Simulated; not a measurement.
# MnRh: reference runs

Reference runs on MnRh: the cell as given.

All numbers are computed with an electronic-structure code; they aren't measurements. Logs are shortened: lines on timing, memory, paths and dates and some standing lists are left out, and cuts for length are marked.

### 1 The cell of the first run

The cell holds a slab with vacuum, 8 atoms: a = 2.779 Å, b = 2.779 Å, c = 27.460 Å, α = 90.00°, β = 90.00°, γ = 90.00°.

### 2 Single point, PBE, collinear spin, ferromagnetic start (the (0 0 1) slab of MnRh, cut from the database cell, not relaxed)

input.yaml reads:

```yaml
crystal:
  lattice:
    - [2.7789296501, 0.0, 0.0]
    - [0.0, 2.7789296501, 0.0]
    - [0.0, 0.0, 27.46]
  atoms:
    - { symbol: Rh, position: [0.5, 0.5, 0.2731245448], spin: 0.6 }
    - { symbol: Mn, position: [0.0, 0.0, 0.3379461034], spin: 4.0 }
    - { symbol: Rh, position: [0.5, 0.5, 0.4027676621], spin: 0.6 }
    - { symbol: Mn, position: [0.0, 0.0, 0.4675892207], spin: 4.0 }
    - { symbol: Rh, position: [0.5, 0.5, 0.5324107793], spin: 0.6 }
    - { symbol: Mn, position: [0.0, 0.0, 0.5972323379], spin: 4.0 }
    - { symbol: Rh, position: [0.5, 0.5, 0.6620538966], spin: 0.6 }
    - { symbol: Mn, position: [0.0, 0.0, 0.7268754552], spin: 4.0 }
hamiltonian:
  xc: pbe
  pseudopotentials: { kind: paw }
magnetization:
  spin_polarized: true
kpoints:
  mp_grid: { grid: [10, 10, 1] }
scf:
  occupations: { method: fermi_dirac, width: 0.05 }
output:
  forces: true
  eigenvalues: true
  write_density: true
  write_potential: true
  elf: true
  volumetric_format: npy
efield:
  axis: 3
  dipole_correction: true
  ramp_width: 0.04
```

Potentials or basis: built-in PAW.

The run is started by

```
$ dft run input.yaml --threads 4 --pin off --max-ram 11264MiB --backend cpu --events-out ev --progress --plain --runs-dir out
```

Output:

```text
Warning: RAYON_NUM_THREADS=4 ignored (pool sized by the plan → 4); use --threads N
Engine: dft, aarch64-unknown-linux-gnu
Pseudopotentials: kind: paw
Pseudopotential: Rh, paw, valence charge 17, recommended cutoff 420 eV (normal), Rh.paw
Pseudopotential: Mn, paw, valence charge 15, recommended cutoff 420 eV (normal), Mn.paw
Functional definition: PBE
  parameter kappa = 0.804
  parameter beta = 0.06672455060314922
  exchange = pbe_x(kappa = kappa, mu = beta*pi^2/3)
  correlation = pbe_c(beta = beta)
Crystal: 8 atoms, lattice volume = 212.058 Å³
Basis set: ecut = 420 eV, 4223 PW (Γ), exchange–correlation on 40×40×384 points (8 copies of the dense FFT grid, shifted against one another)
Bands: 88, of which v1, the nominal top of the filled ones, is band 64 counted from 1 (63 counted from 0)
Symmetry: 8 space group operations
k-points: 21 of 100
Non-local potential: Rh, projectors of the file, l = 0: 3, l = 1: 2, l = 2: 2, l = 3: 1
Non-local potential: Mn, projectors of the file, l = 0: 3, l = 1: 2, l = 2: 3, l = 3: 1
PAW form: soft (Blöchl's): semilocal exchange-correlation on the pseudo side does not see the compensation charge
PAW one-centre angular grid: Rh, 590 points (default); XC on 64 Gauss nodes
PAW one-centre angular grid: Mn, 590 points (default); XC on 64 Gauss nodes
Initial density: superposition of atomic densities (neutral atoms: chi_scale 0, normalization atom)
Starting moments: Σ|m| = 18.4 μB on 8 of 8 sites
Initial wavefunctions: pseudopotential atomic-orbital guess
Functional: x = pbe(κ = 0.804, μ = 0.2195149727645171), c = pbe(β = 0.06672455060314922)
SCF iter   1: F=—  HF=-41208.787690 eV  |F-HF|=—  |Δ(HF+E_count)|=         —  Δρ=6.21e-2 (↑6.21e-2 ↓4.12e-2)  dr2=2.16e1  dr2_m=3.31e0  M=13.296 μB ∫|m|=13.754 μB  β_m=1.00  ethr=3.10e-3  p=0.000 e·Å  D=1.49e-6 V/Å  ΔV_dip=-0.00 eV  dr2_dipole=9.40e-3  V_vac-E_F(+/−)=6.69/6.69 eV  ⟨swp⟩=8.6  Hψ=16472  notcnv=0  defer=60
Mixer restart at iter 1: flushing history
efield: sawtooth ramp at fractional position 0.9800 (placed from the atoms, in the widest stretch of the axis that holds none; the zero of the levels goes with the place), width 0.0400; the density the first Hamiltonian is built on has a dipole p = 0.000 e·Å; the dipole correction subtracts the counter field D = 1.49e-6 V/Å, which shifts the + side's vacuum level by -0.00 eV against the − side's; the planar-averaged density in the ramp window peaks in size at 1.0e-5 e/Å³
preconditioner: auto → LDOS  [metal: Δε(μ)=0.015 eV  Ē_g=6.971 eV  σ=0.050 eV  W_gap=0.08  n_scr=56 (ndim 8)  ℏωp=20.4 eV  f_vac=0.430  D(μ)=8.38/eV (n_scr^D=74)]
[... 19 lines left out ...]
SCF converged after 14 iterations
Magnetization: 14.3206 μB (71.1603 up, 56.8397 down)
Absolute magnetization: 15.0467 μB (∫|ρ↑−ρ↓|, with the PAW one-centre terms)
Spin contamination: 0.7783 ħ² per cell (⟨S²⟩ above its minimum at these occupations)
Per-site moments (μB) at R_I (Å): [(0.023845984142761383, 1.0936793992813547), (3.1524788302222033, 1.0936793992813547), (0.017900762973271367, 1.093679399281355), (3.253314783064902, 1.093679399281355), (0.05318857103625408, 1.0936793992813543), (3.1129412186592655, 1.0936793992813543), (0.27072152902603436, 1.093679399281354), (3.873985265683597, 1.093679399281354)]
Free energy (F): -41205.360582 eV
Harris-Foulkes:  -41205.360582 eV  (|F-HF|=1.40e-8)
Internal energy: -41205.278544 eV  (E = F + TS)
E sigma→0 (E₀):  -41205.319563 eV
Entropy (-TS):   -0.082039 eV (-10.255 meV/atom)
Fermi energy:    7.838100 eV
Dipole field:    D = 0.038885 V/Å  (p = 0.045569 e·Å, saw-weighted, corrected)
Work function:   Φ+ = 3.7923 eV   Φ− = 4.8601 eV
Levels:          The Fermi level and band energies are counted from a zero that moves with the ramp; work functions are not
--- Per-component energies (eV) ---
  E_band       = -2681.901945
  E_kinetic    = 3496.648229
  E_local      = -219432.693590  (includes V_loc(G=0)·N_el)
  E_nonlocal   = 2404.741160
  E_hartree    = 107414.457612
  E_xc         = -1335.820027
  E_vxc        = -1687.322423  (∫ρ·V_xc dr)
  E_paw        = -19557.413826  (= ΣΔE_a)
  E_vpaw       = -2292.448504  (= ΣTr[D̂ρ^β])
  E_aug_tail   = 0.003392  (compensation charges beyond the density's cutoff)
  E_efield     = 0.000886  (sawtooth field / dipole correction)
  E_vefield    = 0.278631  (∫n·V_field dr)
  E_ewald      = 85804.797621
  E_smearing   = -0.082039  (= −TS)
  E_closure    = 0.000000  (closes the sum)
  Σ components = -41205.360582   (vs F -41205.360582, Δ=0.00e0)
--- Forces (eV/Å), atoms counted from 1 ---
  atom   1  Rh     0.00000000     0.00000000     0.89457839
  atom   2  Mn    -0.00000000     0.00000000    -0.75981431
  atom   3  Rh    -0.00000000     0.00000000     0.02147013
  atom   4  Mn     0.00000000     0.00000000     0.02872252
  atom   5  Rh     0.00000000     0.00000000     0.10208101
  atom   6  Mn     0.00000000     0.00000000     0.05192431
  atom   7  Rh     0.00000000     0.00000000     0.01493256
  atom   8  Mn     0.00000000     0.00000000    -0.35395964
  max |Σ_I F_I| component: 6.50e-5 eV/Å
--- Band table (eV; the first three rows and the last of 42) ---
  k-point 0 ↑: bands = ["-73.4243", "-73.0865", "-73.0847", "-72.9834", "-70.6671", "-70.6439", "-70.6251", "-70.0954", "-42.2670", "-42.0618", "-42.0618", "-41.7953", "-41.7847", "-41.7731", "-41.7731", "-41.7672", "-41.7672", "-41.7209", "-41.6536", "-41.6536", "-38.5849", "-38.5666", "-38.5094", "-38.4013", "-38.4013", "-38.3788", "-38.3788", "-38.3727", "-38.3727", "-37.9614", "-37.8650", "-37.8650", "0.0312", "0.5799", "1.3715", "2.2724", "2.4138", "2.6365", "2.7383", "2.7567", "2.9822", "3.2110", "3.3297", "3.8780", "4.3950", "4.8736", "5.1568", "5.1568", "5.3087", "5.3087", "5.3162", "5.4776", "5.5719", "5.6323", "5.6323", "6.0534", "6.0534", "6.2426", "6.3042", "6.3827", "6.4800", "6.6235", "6.6630", "6.7091", "6.7432", "6.7432", "6.8711", "7.3254", "7.3254", "7.3579", "7.6358", "7.8159", "7.8884", "7.8884", "7.9781", "8.2311", "8.2311", "8.2539", "8.5400", "9.8975", "11.0734", "11.6361", "12.6474", "13.5049", "15.0552", "16.8074", "18.7542", "19.7094"]
  k-point 1 ↑: bands = ["-73.4232", "-73.0853", "-73.0835", "-72.9822", "-70.6648", "-70.6416", "-70.6228", "-70.0930", "-42.2659", "-42.0738", "-42.0607", "-41.7941", "-41.7864", "-41.7829", "-41.7794", "-41.7719", "-41.7661", "-41.7198", "-41.6661", "-41.6524", "-38.5812", "-38.5647", "-38.5070", "-38.4278", "-38.4056", "-38.3994", "-38.3992", "-38.3767", "-38.3706", "-37.9588", "-37.8918", "-37.8628", "0.2578", "0.7932", "1.5596", "2.4168", "2.5532", "2.7715", "2.8815", "2.8878", "3.1065", "3.3580", "3.4467", "3.9750", "4.4182", "4.8397", "5.0520", "5.0979", "5.2085", "5.3090", "5.4621", "5.5193", "5.5526", "5.6737", "5.7689", "5.8943", "5.8993", "6.1131", "6.1549", "6.2410", "6.3389", "6.4536", "6.5899", "6.6629", "6.8022", "6.8368", "7.0613", "7.1001", "7.1862", "7.3313", "7.5176", "7.6919", "7.7179", "7.8891", "7.9491", "8.0478", "8.1030", "8.2877", "9.1738", "10.5143", "11.5564", "12.0710", "12.8711", "13.7542", "15.2604", "17.0079", "18.4002", "18.8946"]
  k-point 2 ↑: bands = ["-73.4201", "-73.0821", "-73.0804", "-72.9790", "-70.6588", "-70.6356", "-70.6168", "-70.0869", "-42.2630", "-42.1051", "-42.0580", "-41.8181", "-41.8120", "-41.7906", "-41.7809", "-41.7689", "-41.7631", "-41.7168", "-41.6985", "-41.6494", "-38.5716", "-38.5601", "-38.5025", "-38.4951", "-38.4751", "-38.4688", "-38.3938", "-38.3713", "-38.3652", "-37.9618", "-37.9520", "-37.8572", "0.8938", "1.3697", "2.0166", "2.6588", "2.8865", "3.0259", "3.0773", "3.2826", "3.5229", "3.5704", "3.9061", "4.4000", "4.6680", "4.8664", "4.9229", "4.9396", "5.2655", "5.3292", "5.3645", "5.5615", "5.5891", "5.6031", "5.7235", "5.7679", "5.8069", "5.8180", "5.9225", "6.0224", "6.1726", "6.2449", "6.2598", "6.4881", "6.7157", "6.8037", "6.8767", "6.9536", "7.0646", "7.0742", "7.3752", "7.5958", "7.6674", "7.7943", "8.0340", "8.1217", "8.2340", "8.7726", "10.1655", "11.5564", "12.3237", "13.2327", "13.5331", "14.5386", "15.8236", "15.9847", "16.5958", "17.5366"]
  k-point 20 ↓: bands = ["-70.5428", "-70.5297", "-70.3422", "-70.0106", "-69.5857", "-69.5293", "-69.4837", "-69.1961", "-38.6870", "-38.6870", "-38.6417", "-38.6417", "-38.4828", "-38.4828", "-38.4353", "-38.4281", "-38.4281", "-38.4177", "-38.3978", "-38.3753", "-38.3156", "-38.3156", "-38.3103", "-38.2737", "-38.2737", "-38.2316", "-38.0980", "-38.0980", "-38.0682", "-38.0682", "-38.0245", "-37.7871", "2.6268", "2.8939", "3.1624", "3.7991", "3.8252", "3.8252", "3.9401", "3.9546", "3.9546", "4.0914", "4.0914", "4.5112", "4.9010", "4.9010", "5.3248", "6.2126", "7.2285", "7.2285", "7.6279", "7.8149", "7.8149", "8.4558", "8.6861", "8.6861", "8.7256", "8.7300", "8.9261", "9.0717", "9.1746", "9.4000", "9.8085", "9.8313", "9.8313", "9.9978", "10.2296", "10.4098", "10.6811", "10.7285", "10.7459", "10.8807", "10.9051", "10.9051", "12.3710", "12.3710", "13.9077", "13.9077", "15.5120", "15.5120", "17.0489", "17.0489", "17.5165", "17.6119", "17.9665", "17.9914", "18.0016", "18.0872"]
```

Wall time 75 s (4 threads of Arm Neoverse N1, shared host); peak memory 1.1 GiB.

Results:

- Free energy: -41205.3606 eV
- Largest force: 0.895 eV/Å
- Band gap on the k mesh: none (metal or under the smearing width)
- Net moment: 14.32 μB per cell
- Absolute moment: 15.05 μB per cell
- Site moments: Rh +0.02, +0.05, +0.27; Mn +3.15, +3.25, +3.11, +3.87 μB
- Work function of the upper face: 3.79 eV
- Work function of the lower face: 4.86 eV
- Dipole across the slab: 0.046 e·Å

Forces on the atoms (eV/Å):
```
Rh   0.000  0.000  0.895
Mn   0.000  0.000 -0.760
Rh   0.000  0.000  0.021
Mn   0.000  0.000  0.029
Rh   0.000  0.000  0.102
Mn   0.000  0.000  0.052
Rh   0.000  0.000  0.015
Mn   0.000  0.000 -0.354
```

Levels at points of the mesh, in eV from the Fermi level:
Spin up:
| k point | band 69 | band 70 | band 71 | band 72 | band 73 | band 74 |
| --- | --- | --- | --- | --- | --- | --- |
| (0.00, 0.00, 0.00) | -0.51 | -0.48 | -0.20 | -0.02 | 0.05 | 0.05 |
| (0.00, -0.50, 0.00) | -0.13 | 0.14 | 0.16 | 0.35 | 0.51 | 0.55 |
| (-0.50, -0.50, 0.00) | 0.77 | 0.78 | 0.80 | 1.26 | 2.35 | 2.35 |
Spin down:
| k point | band 54 | band 55 | band 56 | band 57 | band 58 | band 59 | band 60 | band 61 |
| --- | --- | --- | --- | --- | --- | --- | --- | --- |
| (0.00, 0.00, 0.00) | -0.48 | -0.48 | -0.37 | -0.24 | -0.22 | -0.13 | 0.04 | 0.12 |
| (0.00, -0.50, 0.00) | -0.59 | -0.31 | -0.26 | -0.11 | 0.01 | 0.14 | 0.19 | 0.41 |
| (-0.50, -0.50, 0.00) | 0.62 | 0.85 | 0.85 | 0.89 | 0.89 | 1.09 | 1.23 | 1.34 |

Caveat: the magnetic or orbital state may not be the lowest.
